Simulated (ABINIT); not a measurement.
Runs of ABINIT 10.8.3 (patched build) on LaN. It takes space group P4/nmm (No. 129, tetragonal). The conventional cell has a = 4.458 Å, b = 4.458 Å, c = 3.756 Å, α = 90.00°, β = 90.00°, γ = 90.00°. La (site symmetry 4mm) is surrounded by 4 N at 2.44 Å. N (site symmetry -4m2) is surrounded by 4 La at 2.44 Å. The cell comes from a database or a generator and needn't be the stable form of this composition.

| task | cell | k mesh | cutoff (eV) | smearing | fine-grid cutoff | cell freedom (optcell) | optimiser (ionmov) | cutoff smearing ecutsm (Ha) | force stop (Ha/bohr) | gap on the mesh (eV) | pressure (GPa) | largest force (eV/Å) |
| --- | --- | --- | --- | --- | --- | --- | --- | --- | --- | --- | --- | --- |
| single point | as given | 4 × 4 × 5 | 599 | fermi-dirac 0.05 eV | 1197.3 eV | - | - | - | - | 1.61 | - | 0.17 |
| relaxation of cell and atoms | relaxed | 4 × 4 × 5 | 707 | fermi-dirac 0.05 eV | 1306.15 eV | 2 | 2 | 0.5 | 2e-05 | 1.24 | 0.0 | - |
| single point | cell relaxed | 4 × 4 × 5 | 707 | fermi-dirac 0.05 eV | 1306.15 eV | - | - | - | - | 1.24 | (b) | - |
| phonons | as given | 4 × 4 × 6, shifted | 599 | fixed | 1197.3 eV | - | - | - | - | - | - | (a) |
| elastic constants | cell relaxed at zero pressure by an earlier run | 4 × 4 × 6, shifted | 707 | fixed | 1306.15 eV | - | - | 0.5 | - | - | 0.1 | 0.01 |

Alike in all rows: level LDA; potentials or basis JTH PAW LDA v2.0; no spin polarisation.

Q: Estimate the missing entries.

A: (a) 0.19; (b) -0.1.

Caveats: spin-orbit coupling is left out, which moves the levels of the heavy elements (some runs); an odd mesh through Γ misses points on the zone boundary, where band edges often lie (some runs); the elastic tensor has a negative eigenvalue, so either the cell is unstable as it stands or the mesh is too thin (some runs).

A k mesh can miss the band edges, and the runs leave out spin-orbit coupling on La.

Wall-clock times: LDA single point (2 runs, 4 atoms), 12 to 19 s each; LDA phonon run, 2.9 min; LDA cell relaxation (4 atoms), 3.4 min; LDA elastic-constant run (4 atoms), 5.5 min. They ran on 4 MPI ranks of Arm Neoverse V2. This isn't a like-for-like benchmark. The hosts were shared with other jobs.
